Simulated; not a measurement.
**Relativity along a family in space group P4/mmm**

All-electron LAPW with r²SCAN. Each compound is solved scalar-relativistically and non-relativistic at one fixed cell (conventional cell and sites; prototypes and MP cells are computed structures that needn't be known phases). Gaps are the smallest over the k mesh and a high-symmetry path, and those under 0.4 eV may close elsewhere:

ZnNi: a = 2.70 Å, b = 2.70 Å, c = 3.18 Å; Zn 1d (0.500 0.500 0.500), Ni 1a (0.000 0.000 0.000); 12×12×10 mesh, smearing 0.03 eV, MP-relaxed cell mp-429
HgPd: a = 3.06 Å, b = 3.06 Å, c = 3.77 Å; Hg 1a (0.000 0.000 0.000), Pd 1d (0.500 0.500 0.500); 12×12×10 mesh, smearing 0.08 eV, MP-relaxed cell mp-2685
NiHg: a = 3.10 Å, b = 3.10 Å, c = 3.26 Å; Ni 1d (0.500 0.500 0.500), Hg 1a (0.000 0.000 0.000); 11×11×10 mesh, smearing 0.05 eV, MP-relaxed cell mp-1057320
LiBi: a = 3.32 Å, b = 3.32 Å, c = 4.32 Å; Li 1d (0.500 0.500 0.500), Bi 1a (0.000 0.000 0.000); 10×10×8 mesh, smearing 0.03 eV, MP-relaxed cell mp-22902

```tsv
compound	largest Z	P scalar (GPa)	P non-relativistic less P scalar (GPa)	gap scalar (eV)	gap non-relativistic (eV)
ZnNi	30	-0.2	?	none	none
HgPd	80	-1.4	?	none	none
NiHg	80	-5.0	?	none	none
LiBi	83	0.2	+2.08	none	none
```

Q: What belongs in the row "ZnNi", column "P non-relativistic less P scalar (GPa)"?

A: +4.13.

Q: Give the missing entry: row "HgPd", column "P non-relativistic less P scalar (GPa)".

A: +12.96.

Q: Give the missing entry: row "NiHg", column "P non-relativistic less P scalar (GPa)".

A: +13.78.

Time and hardware: 8 timed runs behind this (inputs of 2 atoms) took 17 s to 1.9 min of wall time each (median 62 s), on one thread of Arm Neoverse V1 or Intel Xeon 6975P-C (Granite Rapids), where recorded. Launch command of the longest: `dft run input.yaml --threads 1 --pin off --max-ram 2048MiB --backend cpu --events-out ev --progress --plain --runs-dir out`. Some hosts were shared, and the program was a development build.
